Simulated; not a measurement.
The system is FeI2.

```
CELL_PARAMETERS angstrom
4.04000 0.00000 0.00000
-2.02000 3.49874 0.00000
0.00000 0.00000 6.75000
ATOMIC_POSITIONS crystal
I 0.66667 0.33333 0.75000
I 0.33333 0.66667 0.25000
Fe 0.00000 0.00000 0.00000
```

* Program: an electronic-structure code
* Task: relaxation of cell and atoms
* Functional: PBEsol
* Potentials or basis: built-in PAW
* Cutoff: 420 eV (not typed: the program's choice for these potentials)
* k mesh: 8 × 8 × 4
* Occupations: fermi-dirac, width 0.05 eV
* Spin: collinear spin, ferromagnetic start
* Starting moments: [0.0, 0.0, 3.0] μB

At the start: volume 31.80 Å³/atom.

Question: Where does the relaxation end?

Answer: It ends after 8 steps and the volume is 30.15 Å³/atom (-5.2 %); space group P-3m1 (No. 164, to 0.05 Å); moment 4.00 μB per cell.

The path:
| step | energy change (eV) | largest force (eV/Å) | volume (Å³) |
| --- | --- | --- | --- |
| 1 | 0.0000 | 0.7580 | 95.41 |
| 2 | -0.0924 | 0.5506 | 92.75 |
| 3 | -0.1454 | 0.0505 | 90.58 |
| 4 | -0.1486 | 0.0140 | 89.70 |
| 5 | -0.1491 | 0.0033 | 89.87 |
| 6 | -0.1491 | 0.0037 | 90.22 |
| 7 | -0.1491 | 0.0008 | 90.44 |
| 8 | -0.1481 | 0.0008 | 90.44 |

Final structure:
```
I Fe
1.0
     3.90550    0.00000    0.00000
    -1.95275    3.38226    0.00000
     0.00000    0.00000    6.84646
I Fe
2 1
Direct
  0.66667 0.33333 0.76580
  0.33333 0.66667 0.23420
  0.00000 0.00000 0.00000
```

Caveat: the plane-wave basis is chosen anew once the cell has moved, so the energies of steps on either side of that aren't comparable; this functional lacks dispersion, which binds the layers, so the pressure and a relaxed spacing across them are unreliable; the PAW data sets come from PBE, with cores solved anew for the run's functional, which leaves a small shift of forces and pressure.

Timing: the PBEsol cell relaxation behind this (3 atoms in its input) took 29 s of wall time on 2 threads of Intel Xeon 6975P-C (Granite Rapids), with a peak memory of 0.54 GiB. The command was `dft run input.yaml --threads 2 --pin off --max-ram 5632MiB --backend cpu --events-out ev --progress --plain --runs-dir out`. The host was shared with other jobs. The program was a development build.
